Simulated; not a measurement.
# BaTiO3 (P1): band structure with PBEsol+U

Aim: the band structure of BaTiO3 with PBEsol+U.

All numbers are computed with an electronic-structure code; they aren't measurements. Logs are shortened: lines on timing, memory, paths and dates and some standing lists are left out, and cuts for length are marked.

## (1) The structure

The typed cell holds 10 atoms: a = 3.803 Å, b = 4.131 Å, c = 7.975 Å, α = 89.10°, β = 88.33°, γ = 89.36°.

## (2) Band structure, PBEsol+U

input.yaml reads:

```yaml
crystal:
  lattice:
    - [-3.80268156, -0.05658243, -0.02181512]
    - [-0.02191438, -0.03167986, -4.13033488]
    - [-0.11316485, -7.97351199, -0.06307272]
  atoms:
    - { symbol: Ba, position: [0.04486322, 0.90916552, 0.49511477] }
    - { symbol: Ba, position: [0.00814907, 0.9218096, 0.02441397] }
    - { symbol: Ti, position: [0.45719229, 0.52057169, 0.20538669] }
    - { symbol: Ti, position: [0.50231709, 0.47064326, 0.76225275] }
    - { symbol: O, position: [0.48144089, 0.03993233, 0.24039032] }
    - { symbol: O, position: [0.45628989, 0.07297889, 0.69356516] }
    - { symbol: O, position: [0.5380255, 0.54058565, 0.44980358] }
    - { symbol: O, position: [0.5290554, 0.55799572, 0.03050014] }
    - { symbol: O, position: [0.98202325, 0.45739828, 0.26038045] }
    - { symbol: O, position: [0.00064341, 0.50891906, 0.83819216] }
hamiltonian:
  xc: pbesol
  pseudopotentials: { kind: paw }
  hubbard: { sites: [{ species: Ti, l: d, u_eff: 1.0 }] }
kpoints:
  mp_grid: { grid: [7, 7, 4] }
  band_path:
    path:
      - [[0.0, -0.5, 0.0], [0.0, 0.0, 0.0], [-0.5, 0.0, 0.0]]
      - [[-0.5, -0.5, 0.0], [0.0, 0.0, 0.0], [0.0, 0.0, -0.5]]
      - [[0.0, -0.5, -0.5], [0.0, 0.0, 0.0], [-0.5, 0.0, -0.5]]
      - [[-0.5, -0.5, -0.5], [0.0, 0.0, 0.0]]
    npoints: 10
scf:
  occupations: { method: fermi_dirac, width: 0.05 }
  n_extra_bands: 25
output:
  forces: true
  stress: true
  eigenvalues: true
  fatbands: true
  write_density: true
  write_potential: true
  elf: true
  volumetric_format: npy
```

Potentials or basis: built-in PAW.

The run is started by

```bash
$ dft run input.yaml --threads 4 --pin off --max-ram 11264MiB --backend cpu --events-out ev --progress --plain --runs-dir out
```

Log:

```text
Warning: RAYON_NUM_THREADS=4 ignored (pool sized by the plan → 4); use --threads N
Ba: projections on atomic orbitals take those of the free atom [Kr 4d10] 5s2 5p6 6s2, of charge +0.00 (hamiltonian.pseudopotentials.projection_atoms); the dataset's partial waves leave at most 9.7e-6 of an orbital's norm unspanned inside its sphere
Ti: projections on atomic orbitals take those of the free atom [Ne] 3s2 3p6 3d2 4s2, of charge +0.00 (hamiltonian.pseudopotentials.projection_atoms); the dataset's partial waves leave at most 4.1e-7 of an orbital's norm unspanned inside its sphere
O: projections on atomic orbitals take those of the free atom [He] 2s2 2p4, of charge +0.00 (hamiltonian.pseudopotentials.projection_atoms); the dataset's partial waves leave at most 1.9e-8 of an orbital's norm unspanned inside its sphere
scf.n_extra_bands = 25 over 40 filled bands (N_el = 80.0): the run solves 65 bands
Engine: dft, aarch64-unknown-linux-gnu
Pseudopotentials: kind: paw
Pseudopotential: Ba, paw, valence charge 10, recommended cutoff 420 eV (normal), Ba.paw
Pseudopotential: Ti, paw, valence charge 12, recommended cutoff 420 eV (normal), Ti.paw
Pseudopotential: O, paw, valence charge 6, recommended cutoff 420 eV (normal), O.paw
Functional definition: PBEsol
  exchange = pbesol_x
  correlation = pbesol_c
Crystal: 10 atoms, lattice volume = 125.197 Å³
Basis set: ecut = 420 eV, 2447 PW (Γ), exchange–correlation on 54×60×108 points (8 copies of the dense FFT grid, shifted against one another)
Bands: 65, of which v1, the nominal top of the filled ones, is band 40 counted from 1 (39 counted from 0)
Symmetry: 1 space group operations
Space group: P1 (ITA 1), of the structure as read, at distance tolerance 5.0e-5 Å
k-points: 99 of 196 (time reversal used)
Non-local potential: Ba, projectors of the file, l = 0: 3, l = 1: 2, l = 2: 2, l = 3: 2
Non-local potential: Ti, projectors of the file, l = 0: 3, l = 1: 2, l = 2: 3, l = 3: 1
Non-local potential: O, projectors of the file, l = 0: 2, l = 1: 2, l = 2: 1
PAW form: soft (Blöchl's): semilocal exchange-correlation on the pseudo side does not see the compensation charge
PAW frozen core: Ba, regenerated for the run's functional, and the local potential with it (the file was generated under x = pbe(κ = 0.804, μ = 0.2195149727645171), c = pbe(β = 0.06672455060314922))
PAW frozen core: Ti, regenerated for the run's functional, and the local potential with it (the file was generated under x = pbe(κ = 0.804, μ = 0.2195149727645171), c = pbe(β = 0.06672455060314922))
PAW frozen core: O, regenerated for the run's functional, and the local potential with it (the file was generated under x = pbe(κ = 0.804, μ = 0.2195149727645171), c = pbe(β = 0.06672455060314922))
PAW one-centre angular grid: Ba, 194 points (default); XC on 64 Gauss nodes
PAW one-centre angular grid: Ti, 590 points (default); XC on 64 Gauss nodes
PAW one-centre angular grid: O, 110 points (default); XC on 64 Gauss nodes
Initial density: superposition of atomic densities (chi_scale 0.1, normalization cell, long waves of neutral atoms under a Hubbard term (reshape's long-wave potential 0.18 eV rms, cloud 2.81 Å wide))
Initial wavefunctions: pseudopotential atomic-orbital guess
Functional: x = pbesol(κ = 0.804, μ = 0.12345679012345678), c = pbesol(β = 0.046)
SCF iter   1: F=—  HF=-20045.479016 eV  |F-HF|=—  |Δ(HF+E_count)|=         —  Δρ=7.07e-2  dr2=9.51e0  ethr=3.10e-3  ⟨swp⟩=6.6  Hψ=29773  notcnv=0  defer=1025
preconditioner: auto → Resta (q_TF=auto, 2.532 Å⁻¹)  ε∞=4.5  [insulator: Δε(μ)=1.605 eV  Ē_g=13.770 eV  σ=0.050 eV  W_gap=1.00  n_scr=38 (ndim 8)  ℏωp=25.7 eV  f_vac=0.000  D(μ)=0.00/eV (n_scr^D=0)  ε∞_Penn≈4.5]
SCF iter   2: F=—  HF=-20043.523404 eV  |F-HF|=—  |Δ(HF+E_count)|=    1.96e0  Δρ=3.50e-2  dr2=1.80e0  ethr=3.10e-3  ⟨swp⟩=3.4  Hψ=11774  notcnv=0  defer=1894
SCF iter   3: F=—  HF=-20043.238881 eV  |F-HF|=—  |Δ(HF+E_count)|=   2.85e-1  Δρ=2.63e-2  dr2=1.31e0  ethr=2.24e-3  ⟨swp⟩=3.3  Hψ=10755  notcnv=0  defer=1814
SCF iter   4: F=—  HF=-20043.127856 eV  |F-HF|=—  |Δ(HF+E_count)|=   1.11e-1  Δρ=2.42e-2  dr2=1.18e0  ethr=1.64e-3  ⟨swp⟩=3.3  Hψ=7411  notcnv=0  defer=1814
SCF iter   5: F=—  HF=-20043.067651 eV  |F-HF|=—  |Δ(HF+E_count)|=   6.02e-2  Δρ=8.32e-3  dr2=9.88e-2  ethr=1.47e-3  ⟨swp⟩=2.5  Hψ=8288  notcnv=0  defer=1714
SCF iter   6: F=—  HF=-20043.056142 eV  |F-HF|=—  |Δ(HF+E_count)|=   1.15e-2  Δρ=3.37e-3  dr2=1.94e-2  ethr=1.24e-4  ⟨swp⟩=2.1  Hψ=6847  notcnv=0  defer=1714
SCF iter   7: F=—  HF=-20043.056549 eV  |F-HF|=—  |Δ(HF+E_count)|=   4.07e-4  Δρ=1.70e-3  dr2=3.97e-3  ethr=2.42e-5  ⟨swp⟩=2.0  Hψ=6879  notcnv=0  defer=1714
SCF iter   8: F=—  HF=-20043.056543 eV  |F-HF|=—  |Δ(HF+E_count)|=   5.46e-6  Δρ=4.07e-4  dr2=1.68e-4  ethr=4.96e-6  ⟨swp⟩=2.0  Hψ=7512  notcnv=0  defer=1714
SCF iter   9: F=—  HF=-20043.056639 eV  |F-HF|=—  |Δ(HF+E_count)|=   9.59e-5  Δρ=1.81e-4  dr2=4.62e-5  ethr=2.11e-7  ⟨swp⟩=2.1  Hψ=7644  notcnv=0  defer=1714
SCF iter  10: F=—  HF=-20043.056654 eV  |F-HF|=—  |Δ(HF+E_count)|=   1.44e-5  Δρ=1.20e-4  dr2=2.45e-5  ethr=5.78e-8  ⟨swp⟩=2.5  Hψ=9004  notcnv=0  defer=1714
SCF iter  11: F=—  HF=-20043.056653 eV  |F-HF|=—  |Δ(HF+E_count)|=   3.26e-7  Δρ=2.33e-5  dr2=8.88e-7  ethr=3.07e-8  ⟨swp⟩=2.3  Hψ=6865  notcnv=0  defer=1714
SCF iter  12: F=—  HF=-20043.056654 eV  |F-HF|=—  |Δ(HF+E_count)|=   2.30e-7  Δρ=1.15e-5  dr2=2.09e-7  ethr=1.11e-9  ⟨swp⟩=2.1  Hψ=8058  notcnv=0  defer=1714
SCF iter  13: F=—  HF=-20043.056654 eV  |F-HF|=—  |Δ(HF+E_count)|=   1.90e-8  Δρ=9.27e-6  dr2=1.12e-7  ethr=1.25e-10  ⟨swp⟩=20.6  Hψ=59640  notcnv=0
SCF iter  14: F=-20043.056654 eV  HF=-20043.056654 eV  |F-HF|=4.84e-9  |Δ(HF+E_count)|=   1.34e-8  Δρ=2.15e-6  dr2=7.57e-9  ethr=1.25e-10  ⟨swp⟩=7.9  Hψ=30996  notcnv=0
SCF 1 converged in 14 iterations: F = -20043.056654 eV  dr2 = 7.57e-9
NSCF: frozen V_eff on 74 k-points
SCF converged after 14 iterations
Free energy (F): -20043.056654 eV
Harris-Foulkes:  -20043.056654 eV  (|F-HF|=4.84e-9)
Internal energy: -20043.055626 eV  (E = F + TS)
E sigma→0 (E₀):  -20043.056140 eV
Entropy (-TS):   -0.001028 eV (-0.103 meV/atom)
Fermi energy:    11.933822 eV
--- Per-component energies (eV) ---
  E_band       = -258.485014
  E_kinetic    = 1968.088328
  E_local      = -4601.860562  (includes V_loc(G=0)·N_el)
  E_nonlocal   = 424.280548
  E_hartree    = 1836.429309
  E_xc         = -978.111101
  E_vxc        = -1093.611485  (∫ρ·V_xc dr)
  E_hubbard    = 1.850283  (on-site DFT+U / exact-exchange correction)
  E_vhub       = 1.188070  (the Hubbard potential's part of the band-sum identity)
  E_paw        = -13241.178725  (= ΣΔE_a)
  E_vpaw       = -629.442655  (= ΣTr[D̂ρ^β])
  E_aug_tail   = 0.015023  (compensation charges beyond the density's cutoff)
  E_ewald      = -5453.362090
  E_core_change = 0.793362  (= ΣΔE_core)
  E_smearing   = -0.001028  (= −TS)
  E_closure    = 0.000000  (closes the sum)
  Σ components = -20043.056654   (vs F -20043.056654, Δ=0.00e0)
--- Forces (eV/Å), atoms counted from 1 ---
  atom   1  Ba     1.86673648     2.32176270    -1.79674616
  atom   2  Ba     0.62369451    -0.49804497    -5.62027103
  atom   3  Ti     2.17353158   -25.96355111     4.81563796
  atom   4  Ti    -0.08301374     1.99980822     0.54842462
  atom   5  O     -0.11114832     1.51090144     1.76837229
  atom   6  O     -1.62832347    -3.17548751     0.13232452
  atom   7  O      0.33537442    -5.49890422     0.44661380
  atom   8  O     -2.40573896    23.52368857    -0.80213611
  atom   9  O     -0.33319725     2.21500962    -0.93771139
  atom  10  O     -0.43794724     3.56484275     1.44550584
  max |Σ_I F_I| component: 3.20e-5 eV/Å
--- Stress (GPa, compression-positive) ---
       24.296660      -7.565187      -1.554363
       -7.565188      52.477921      -1.331945
       -1.554363      -1.331945      14.365284
  P = ⅓ Tr σ = 30.3800 GPa (303.800 kbar)
--- Band table (eV; the first three rows and the last of 99) ---
  k-point 0: bands = ["-46.6563", "-44.4252", "-23.1644", "-22.9993", "-22.9577", "-22.6253", "-20.5691", "-20.4971", "-14.3113", "-13.2716", "-7.3491", "-6.7379", "-6.4170", "-5.3924", "-4.5425", "-4.0894", "0.1489", "0.3693", "0.9448", "1.5004", "1.6387", "1.8631", "5.2368", "5.7991", "5.9670", "7.0652", "7.1915", "7.4015", "7.6180", "7.7873", "8.0586", "8.5614", "8.8255", "9.2843", "9.7878", "10.2885", "10.3595", "10.4339", "11.1306", "11.6393", "12.1325", "13.1743", "13.7845", "13.9567", "14.1370", "14.5322", "15.8555", "16.0081", "16.1637", "16.4609", "16.6494", "17.2195", "18.0965", "18.6239", "19.1657", "19.2427", "19.4732", "19.8452", "20.1989", "20.4129", "20.8718", "21.3530", "21.5836", "21.8726", "21.9331"]
  k-point 1: bands = ["-46.6563", "-44.4253", "-23.1644", "-22.9988", "-22.9575", "-22.6261", "-20.5691", "-20.4971", "-14.3088", "-13.2754", "-7.3433", "-6.7047", "-6.4377", "-5.4080", "-4.5451", "-4.0977", "0.1494", "0.3676", "0.9607", "1.4736", "1.6442", "1.8719", "5.2691", "5.7852", "6.0146", "7.0217", "7.1803", "7.3646", "7.6828", "7.7774", "8.0832", "8.6212", "8.8111", "9.2296", "9.8033", "10.2326", "10.3213", "10.4405", "11.1418", "11.6225", "12.1174", "13.1696", "13.7735", "13.9413", "14.1336", "14.5412", "15.8389", "16.2026", "16.2957", "16.5441", "16.6201", "17.2329", "17.8965", "18.4519", "18.6616", "19.4233", "19.5628", "19.8417", "20.2980", "20.4585", "20.8860", "21.4144", "21.7441", "21.9269", "22.0052"]
  k-point 2: bands = ["-46.6563", "-44.4253", "-23.1644", "-22.9984", "-22.9572", "-22.6268", "-20.5691", "-20.4971", "-14.3064", "-13.2793", "-7.3375", "-6.6636", "-6.4661", "-5.4238", "-4.5479", "-4.1060", "0.1498", "0.3659", "0.9780", "1.4473", "1.6482", "1.8804", "5.3016", "5.7750", "6.0590", "6.9948", "7.1780", "7.2992", "7.7601", "7.7819", "8.0770", "8.7223", "8.7681", "9.1804", "9.8177", "10.1283", "10.3240", "10.4438", "11.1524", "11.6050", "12.1019", "13.1729", "13.7665", "13.9261", "14.1218", "14.5613", "15.8639", "16.3061", "16.3811", "16.5562", "16.9263", "17.2409", "17.5092", "18.0964", "18.5846", "19.4060", "19.7268", "19.8423", "20.3338", "20.4969", "20.8846", "21.4170", "21.9288", "21.9569", "22.1542"]
  k-point 98: bands = ["-46.6543", "-44.4228", "-23.1672", "-23.0422", "-22.9735", "-22.6184", "-20.6530", "-20.5086", "-14.0868", "-13.0681", "-7.1675", "-6.8320", "-6.6039", "-5.0114", "-4.7490", "-4.2826", "0.0364", "0.4050", "0.6864", "1.2911", "1.5551", "1.7493", "5.0880", "5.4430", "6.0701", "6.6176", "6.9259", "7.1798", "7.5606", "7.6201", "7.9567", "8.4261", "8.8755", "9.2454", "9.5604", "9.7843", "10.3870", "10.7925", "11.1484", "11.4933", "12.6298", "12.8358", "13.5085", "13.8527", "14.5881", "15.2704", "16.0683", "16.4684", "16.9407", "17.3564", "17.7493", "17.9687", "18.3027", "18.7580", "19.3427", "19.7997", "19.8839", "20.2616", "20.8314", "21.0252", "21.1947", "21.5601", "21.8969", "21.9792", "22.0471"]
Occupation matrices written to <dir>
```

Run time: 76 s. Hardware: 4 threads of Arm Neoverse V1, shared host; peak memory 1.3 GiB.

What came out:

| Item | Value |
| --- | --- |
| Free energy | -20043.0567 eV |
| Pressure | 30.4 GPa |
| Largest force | 26.496 eV/Å |
| Band gap on the k mesh | 0.38 eV, indirect (least direct gap 0.49 eV) |
| Band gap along the path | 0.33 eV, indirect (least direct gap 0.49 eV) |

Forces in eV/Å, atoms in the order of the input:
```
Ba    1.867   2.322  -1.797
Ba    0.624  -0.498  -5.620
Ti    2.174 -25.964   4.816
Ti   -0.083   2.000   0.548
O    -0.111   1.511   1.768
O    -1.628  -3.175   0.132
O     0.335  -5.499   0.447
O    -2.406  23.524  -0.802
O    -0.333   2.215  -0.938
O    -0.438   3.565   1.446
```

Levels at the corners of the path, in eV from the valence-band top:
```tsv
point	band 36	band 37	band 38	band 39	band 40	band 41	band 42	band 43	band 44	band 45
X	-1.77	-1.53	-1.38	-0.49	-0.46	0.79	1.03	1.94	2.15	3.16
Γ	-1.48	-1.41	-1.33	-0.64	-0.13	0.36	1.41	2.02	2.19	2.37
Y	-2.04	-1.27	-0.98	-0.56	-0.34	0.94	1.30	1.81	2.00	2.59
L	-1.99	-1.41	-0.38	-0.25	-0.04	0.94	1.08	1.86	2.07	3.19
Γ	-1.48	-1.41	-1.33	-0.64	-0.13	0.36	1.41	2.02	2.19	2.37
Z	-1.64	-1.44	-1.32	-0.62	-0.16	0.33	1.41	2.00	2.16	2.35
N	-1.93	-1.62	-1.45	-0.50	-0.41	0.78	0.93	1.96	2.21	3.16
Γ	-1.48	-1.41	-1.33	-0.64	-0.13	0.36	1.41	2.02	2.19	2.37
M	-2.16	-1.24	-1.09	-0.63	-0.32	0.84	1.20	1.76	2.06	2.68
R	-1.86	-1.66	-0.37	-0.32	0.00	0.79	0.98	1.92	2.10	3.08
Γ	-1.48	-1.41	-1.33	-0.64	-0.13	0.36	1.41	2.02	2.19	2.37
```

Eigenvalues of the final occupation matrices:
```tsv
site	spin	trace	eigenvalues
site 1	1	1.31	0.18 0.23 0.25 0.28 0.37
site 2	1	1.20	0.18 0.21 0.23 0.26 0.31
```

Caveat: the pressure on the cell as given is tens of GPa; the pressure holds a Pulay correction of +0.6 GPa for the finite cutoff; spin-orbit coupling is left out, which moves the levels of the heavy elements; the PAW data sets come from PBE, with cores solved anew for the run's functional, which leaves a small shift of forces and pressure; forces of over 1 eV/Å show positions far from the minimum, so gaps and moduli don't describe the material at rest.
